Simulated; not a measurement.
## HfO2: the effect of functional

Crystal: HfO2.

```xyz
3
Lattice="0.0000 2.6077 2.6077 2.6077 0.0000 2.6077 2.6077 2.6077 0.0000" Properties=species:S:1:pos:R:3 pbc="T T T"
Hf    0.0000    0.0000    0.0000
O     3.9115    3.9115    3.9115
O     1.3038    1.3038    1.3038
```

Measurements of this composition are mostly on another form, of space group No. 14.

The cell isn't the ideal one: volume scaled by 1.06.

Alike in all runs:

* Program: an electronic-structure code
* Task: single point
* Potentials or basis: all-electron LAPW, scalar-relativistic
* Basis error allowed: 0.002 eV/atom
* k mesh: 9 × 9 × 9
* Occupations: fermi-dirac, width 0.05 eV
* Spin: no spin polarisation

```tsv
functional	cutoff	gap on the mesh (eV)	pressure (GPa)
LDA	327 eV (chosen from the basis error)	3.46	-27.2
PBEsol	328 eV (chosen from the basis error)	?	?
r2SCAN	328 eV (chosen from the basis error)	4.14	-20.5
```

What does the run with functional PBEsol give?

gap on the mesh 3.55 eV; pressure -21.5 GPa.

Caveats: spin-orbit coupling is left out, which moves the levels of the heavy elements; an odd mesh through Γ misses points on the zone boundary, where band edges often lie.

Wall times with 3 atoms in the input: LDA single point, 7.3 s; PBEsol single point, 7.7 s; r2SCAN single point, 9.2 s. They ran on 2 threads of Arm Neoverse V2. This isn't a like-for-like benchmark. The hosts were shared with other jobs. The program was a development build.
